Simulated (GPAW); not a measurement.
Input of a GPAW 26.7.0 run:

The input run.py:

```python
from ase import Atoms
from ase.dft.bandgap import bandgap
from ase.io import write
from ase.units import Bohr, GPa
from gpaw import GPAW, PW
from gpaw.elf import elf_from_dft_calculation

atoms = Atoms(['Te', 'Cd', 'Cd', 'Se'],
              cell=[[4.49985249, 0.0, 0.0],
                    [0.0, 4.49985249, 0.0],
                    [0.0, 0.0, 6.32643334]],
              scaled_positions=[[0.0, 0.0, 0.5],
                                [0.0, 0.5, 0.2323151],
                                [0.5, 0.0, 0.7676849],
                                [0.5, 0.5, 0.0]],
              pbc=True)

calc = GPAW(mode=PW(600),
            xc='PBE',
            kpts={'size': (6, 6, 4), 'gamma': True},
            occupations={'name': 'fermi-dirac', 'width': 0.05},
            nbands=31,
            convergence={'density': 1e-05, 'energy': 1e-05},
            maxiter=150,
            txt='gpaw.txt')
atoms.calc = calc
energy = atoms.get_potential_energy()
forces = atoms.get_forces()
stress = atoms.get_stress()
calc.write('gs.gpw')
write('result.traj', atoms)
print(f'Energy: {energy:.6f} eV')
print('Forces (eV/A):')
print(forces.round(4))
print('Stress (GPa):', (stress / GPa).round(3))
print('Fermi level:', round(calc.get_fermi_level(), 4), 'eV')
print(f'Gap: {bandgap(calc)[0]:.4f} eV, direct: {bandgap(calc, direct=True)[0]:.4f} eV')

# fields on the real-space grid
write('density.cube', atoms, data=calc.get_pseudo_density() * Bohr**3)
write('potential.cube', atoms, data=calc.get_electrostatic_potential())
write('elf.cube', atoms, data=elf_from_dft_calculation(calc).data)
```

Potentials or basis: GPAW PAW data sets (gpaw-data 1.2.1), pw.

Run with:

```sh
$ OMP_NUM_THREADS=1 python run.py
```

Task: Estimate the pressure.

Result: 0.8 GPa.

Task: What does it give for the band gap on the k mesh?

Result: 0.45 eV, direct.

Task: What does it give for the largest force?

Result: 0.040 eV/Å.

Forces in eV/Å, atoms in the order of the input:
```
Te   0.000  0.000  0.000
Cd   0.000  0.000  0.040
Cd   0.000  0.000 -0.040
Se   0.000  0.000  0.000
```

Caveat: spin-orbit coupling is left out, which moves the levels of the heavy elements.

Timing: the PBE single point behind this (4 atoms in its input) took 63 s of wall time on one thread of Arm Neoverse V2. The host was shared with other jobs, which can slow a run.
